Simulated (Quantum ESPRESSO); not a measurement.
## NiPt: band structure with PBE

The system is NiPt.

```
Pt Ni
1.0
     2.70994    0.00000    0.00000
     0.00000    2.70994    0.00000
     0.00000    0.00000    3.57832
Pt Ni
1 1
Direct
  0.00000 0.00000 0.00000
  0.50000 0.50000 0.50000
```

The cell comes from a database or a generator and needn't be the stable form of this composition.

| Quantity | Value |
| --- | --- |
| Program | Quantum ESPRESSO 7.5 |
| Task | band structure |
| Functional | PBE |
| Potentials or basis | PseudoDojo 0.4.1 SR PBE standard |
| Cutoff | 1333 eV |
| Density cutoff | 5333 eV |
| k mesh | 10 × 10 × 8 |
| Occupations | fermi-dirac, width 0.05 eV |
| Spin | collinear spin, ferromagnetic start |
| Starting moments | [0.0, 1.0] μB |
| Mixing beta | 0.3 |
| Most SCF iterations | 120 |
| SCF threshold | 4e-10 Ry |

```yaml
Pressure: 4.6 GPa
Band_gap_on_the_k_mesh: none (metal or under the smearing width)
Net_moment: 1.13 μB per cell
Absolute_moment: 1.23 μB per cell
Site_moments: Pt +0.38; Ni +0.79 μB
Valence_electrons_inside_the_program's_atomic_spheres: Pt 15.58; Ni 16.94
```

Stress tensor (GPa, compression positive):
```
4.56 0.00 0.00
0.00 4.56 0.00
0.00 0.00 4.81
```

Levels at the corners of the path, in eV from the Fermi level:
Spin up:
```
point  band 15  band 16  band 17  band 18  band 19  band 20  band 21  band 22
    Γ    -1.74    -1.15    -0.25    -0.18    -0.18     3.02    10.81    11.68
    X    -2.59    -1.90    -1.79    -1.49     0.21     2.25    10.95    11.30
    M    -0.21    -0.21    -0.21     0.72     1.59     1.59     7.84     9.78
    Γ    -1.74    -1.15    -0.25    -0.18    -0.18     3.02    10.81    11.68
    Z    -2.11    -1.95    -1.95    -1.74    -1.33    -0.71    15.69    16.32
    R    -0.83    -0.55    -0.40    -0.30    -0.21    -0.14     5.04     6.98
    A    -1.47    -1.39    -0.84     0.73     7.12     7.12     7.19     8.50
    Z    -2.11    -1.95    -1.95    -1.74    -1.33    -0.71    15.69    16.32
    X    -2.59    -1.90    -1.79    -1.49     0.21     2.25    10.95    11.30
    R    -0.83    -0.55    -0.40    -0.30    -0.21    -0.14     5.04     6.98
    M    -0.21    -0.21    -0.21     0.72     1.59     1.59     7.84     9.78
    A    -1.47    -1.39    -0.84     0.73     7.12     7.12     7.19     8.50
```
Spin down:
```csv
point,band 14,band 15,band 16,band 17,band 18,band 19,band 20,band 21
Γ,-1.63,-1.14,-0.59,0.27,0.61,0.61,3.01,11.00
X,-2.02,-1.96,-1.19,-1.08,-0.74,0.83,2.49,11.08
M,0.00,0.38,0.68,0.68,1.05,1.58,1.58,8.11
Γ,-1.63,-1.14,-0.59,0.27,0.61,0.61,3.01,11.00
Z,-1.83,-1.83,-1.19,-0.93,-0.93,-0.46,-0.46,15.81
R,-1.56,-0.44,-0.31,-0.09,0.31,0.38,0.50,5.44
A,-2.15,-1.16,-0.86,0.00,1.06,7.35,7.39,7.39
Z,-1.83,-1.83,-1.19,-0.93,-0.93,-0.46,-0.46,15.81
X,-2.02,-1.96,-1.19,-1.08,-0.74,0.83,2.49,11.08
R,-1.56,-0.44,-0.31,-0.09,0.31,0.38,0.50,5.44
M,0.00,0.38,0.68,0.68,1.05,1.58,1.58,8.11
A,-2.15,-1.16,-0.86,0.00,1.06,7.35,7.39,7.39
```

Run time: 8.5 min on 1 thread of Arm Neoverse V1, with other jobs on the host, peak memory 0.33 GiB.

Caveat: spin-orbit coupling is left out, which moves the levels of the heavy elements.
